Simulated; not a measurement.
**AlAgS2, settings compared**

The command:

```bash
dft run input.yaml --threads 1 --pin off --max-ram 2560MiB --backend cpu --events-out ev --progress --plain --runs-dir out
```

input.yaml:

```yaml
crystal:
  lattice:
    - [3.49050033, 0.0, 0.0]
    - [-1.74525016, 3.02286304, 0.0]
    - [0.0, 0.0, 6.82143492]
  atoms:
    - { symbol: Ag, position: [0.3333, 0.6667, 0.545] }
    - { symbol: Al, position: [0.0, 0.0, 0.0] }
    - { symbol: S, position: [0.3333, 0.6667, 0.186] }
    - { symbol: S, position: [0.6667, 0.3333, 0.814] }
  symmetry: { tolerance: 0.0003 }
kpoints:
  mp_grid: { grid: [6, 6, 3], shift: [0, 0, 0] }
magnetization:
  spin_polarized: false
scf:
  occupations: { method: methfessel_paxton, width: 0.0307 }
hamiltonian:
  pseudopotentials: { kind: paw }
  xc: r2scan
basis:
  ecutwfc: 500
output:
  forces: true
  stress: true
  eigenvalues: true
  write_density: true
  write_potential: true
  elf: true
  volumetric_format: npy
relax:
  max_steps: 40
  cell: {}
```

Origin of the cell: a database entry, scaled a little.

Output of this run (shortened):

```
Warning: the atoms were moved onto the symmetric positions of the space group found under crystal.symmetry.tolerance 3.0e-4 (fractional; no operation is sought that the atoms, as they stand i […]
Pseudopotentials: kind: paw
Pseudopotential: Ag, paw, valence charge 19, recommended cutoff 500 eV (meta_gga), Ag.paw
Pseudopotential: Al, paw, valence charge 3, recommended cutoff 500 eV (meta_gga), Al.paw
Pseudopotential: S, paw, valence charge 6, recommended cutoff 500 eV (meta_gga), S.paw
Functional definition: r2SCAN
  exchange = r2scan_x(k0 = k0, k1 = k1, a1 = a1)
  correlation = r2scan_c
Crystal: 4 atoms, lattice volume = 71.975 Å³
Basis set: ecut = 500 eV, 1813 PW (Γ), exchange–correlation on 108×108×200 points (64 copies of the dense FFT grid, shifted against one another)
Bands: 21, of which v1, the nominal top of the filled ones, is band 17 counted from 1 (16 counted from 0)
[… 12 lines left out …]
Initial density: superposition of atomic densities (neutral atoms: chi_scale 0, normalization atom), corrected by the library's trained network
Functional: x = r2scan, c = r2scan; τ floored in thin density (d = 2e-4 eV/Å³)
SCF iter   1: F=—  HF=-9959.170760 eV  Δρ=7.10e-3  dr2=3.87e-2  dr2_τ=2.84e-2
SCF iter   2: F=—  HF=-9959.259300 eV  S|Δr|=    0.00e0  Δρ=4.08e-3  dr2=8.91e-3  dr2_τ=7.58e-4
SCF iter   3: F=—  HF=-9959.259361 eV  S|Δr|=    0.00e0  Δρ=1.53e-3  dr2=1.44e-3  dr2_τ=5.61e-5
SCF iter   4: F=—  HF=-9959.259348 eV  S|Δr|=    0.00e0  Δρ=2.67e-4  dr2=4.20e-5  dr2_τ=2.80e-6
SCF iter   5: F=—  HF=-9959.259350 eV  S|Δr|=    0.00e0  Δρ=7.62e-5  dr2=5.53e-6  dr2_τ=3.06e-7
SCF iter   6: F=—  HF=-9959.259350 eV  S|Δr|=    0.00e0  Δρ=1.50e-5  dr2=2.86e-7  dr2_τ=1.00e-8
SCF iter   7: F=-9959.259350 eV  HF=-9959.259350 eV  S|Δr|=    0.00e0  Δρ=3.84e-6  dr2=1.47e-8  dr2_τ=3.04e-10
relax step   1: F+E_penalty+E_count = -9959.259350 eV  Δ(F+E_penalty+E_count) = +0.000e0 eV  max|allowed force component| = 1.075e0 eV/Å  Δτ_max = 0.0000 Å  P = +2.723 GPa  Ω = 71.975 Å³  (7 […]
relax step   2: F+E_penalty+E_count = -9959.320023 eV  Δ(F+E_penalty+E_count) = -6.067e-2 eV  max|allowed force component| = 3.093e-1 eV/Å  Δτ_max = 0.0488 Å  P = +0.636 GPa  Ω = 72.615 Å³  e […]
relax step   3: F+E_penalty+E_count = -9959.335366 eV  Δ(F+E_penalty+E_count) = -1.534e-2 eV  max|allowed force component| = 1.152e-1 eV/Å  Δτ_max = 0.0137 Å  P = -0.166 GPa  Ω = 73.578 Å³  e […]
relax step   4: F+E_penalty+E_count = -9959.336809 eV  Δ(F+E_penalty+E_count) = -1.443e-3 eV  max|allowed force component| = 4.122e-2 eV/Å  Δτ_max = 0.0095 Å  P = -0.007 GPa  Ω = 73.432 Å³  e […]
relax step   5: F+E_penalty+E_count = -9959.336951 eV  Δ(F+E_penalty+E_count) = -1.422e-4 eV  max|allowed force component| = 5.026e-3 eV/Å  Δτ_max = 0.0025 Å  P = +0.008 GPa  Ω = 73.418 Å³  e […]
relax step   6: F+E_penalty+E_count = -9959.337291 eV  Δ(F+E_penalty+E_count) = -3.401e-4 eV  max|allowed force component| = 4.905e-3 eV/Å  Δτ_max = 0.0000 Å  P = +0.011 GPa  Ω = 73.418 Å³  stress off target by 3.42e-2 GPa […]
SCF 6 converged in 6 iterations: F = -9959.337291 eV  dr2 = 7.95e-12
basis re-selected at this cell: Δ(F+E_penalty+E_count) = -3.401e-4 eV, ΔP = +0.003 GPa vs the last step (what re-selecting the basis moved, of the pressure what is left beyond the Pulay corre […]
SCF converged after 6 iterations
Stability not checked: this state was not tested for a lower state beside it, because cold or Methfessel-Paxton smearing, or corrected tetrahedra, fill the levels in a way that the test cannot read (fill_not_monotonic; […]
Free energy (F): -9959.337291 eV
Harris-Foulkes:  -9959.337291 eV  (|F-HF|=1.82e-12)
Internal energy: -9959.337291 eV  (E = F + TS)
E sigma→0 (E₀):  -9959.337291 eV
Fermi energy:    9.131457 eV
--- Per-component energies (eV) ---
  E_band       = -365.033620
  E_kinetic    = 769.417510
  E_local      = -3938.393895  (includes V_loc(G=0)·N_el)
  E_nonlocal   = 148.544476
  E_hartree    = 1777.156489
  E_xc         = -399.635677
  E_vxc        = -484.255881  (∫ρ·V_xc dr)
  E_paw        = -5616.257639  (= ΣΔE_a)
  E_vpaw       = -443.613023  (= ΣTr[D̂ρ^β])
  E_aug_tail   = 0.000065  (compensation charges beyond the density's cutoff)
  E_vtau       = 28.954276  (kinetic-family band-sum trace: ∫τ·v_τ [+ j·A + Jᵃ·Aᵃ] dr)
  E_ewald      = -2699.379669
  E_core_change = -0.788952  (= ΣΔE_core)
  E_smearing   = -0.000000  (= −TS)
  Σ components = -9959.337291   (vs F -9959.337291, Δ=0.00e0)
--- Forces (eV/Å), atoms counted from 1 ---
  atom   1  Ag    -0.000000     0.000000     0.004906
  atom   2  Al     0.000000    -0.000000    -0.001570
  atom   3  S     -0.000000     0.000000    -0.003319
  atom   4  S      0.000000    -0.000000    -0.000011
  max |Σ_I F_I| component: 5.77e-6 eV/Å
--- Stress (GPa, compression-positive) ---
       -0.000160      -0.000000       0.000000
       -0.000000      -0.000160      -0.000000
        0.000000      -0.000000       0.034185
  P = ⅓ Tr σ = 0.0113 GPa (0.113 kbar)
--- Relaxed structure (5 steps of the walk, 5 accepted, 1 SCFs on fresh bases) ---
  F+E_penalty+E_count = -9959.337291 eV   max|allowed force component| = 4.905e-3 eV/Å   (the final SCF, on the basis selected at the relaxed cell)
  cell:  # Å, volume = 73.4175 Å³
    - [3.517975, -2.909e-9, 0.0]
    - [-1.758988, 3.046656, 0.0]
    - [0.0, 0.0, 6.849887]
  atoms:
    - { symbol: Ag, position: [0.333333, 0.666667, 0.543020] }
    - { symbol: Al, position: [-9.251e-18, 2.312e-17, 0.008274] }
    - { symbol: S, position: [0.333333, 0.666667, 0.189208] }
    - { symbol: S, position: [0.666667, 0.333333, 0.804499] }
```

The same input was run again with these changes:

1. `basis.ecutrho_ratio` default → 4
2. `scf.eigensolver.kind` default → davidson
3. `scf.mixing.preconditioner` default → kerker_dos
4. `relax.f_tol` default → 1.0e-09; `relax.max_steps` 40 → 30; `scf.max_iter` default → 80

```
 run                       end  SCF iterations  volume (Å³/atom)  max force component (eV/Å)  moment (μB)  ΔE(σ→0) (meV/atom)
base                 converged              35             18.35                       0.005            –                   0
   1                 converged              35             18.35                       0.005            –                0.00
   2                 converged              36             18.35                       0.005            –                0.00
   3                 converged              39             18.35                       0.005            –                0.00
   4  relaxation steps ran out              85                 –                           –            –                   –
```

Energies are compared only where functional, datasets, charge and starting cell are the same.

Caveats of the base run: the relaxation held the start's symmetry, so the end may be a saddle point.

Time of the base run: 43 s on 1 thread of Arm Neoverse V2, with other jobs on the host, peak memory 0.46 GiB, from the program's own first density.
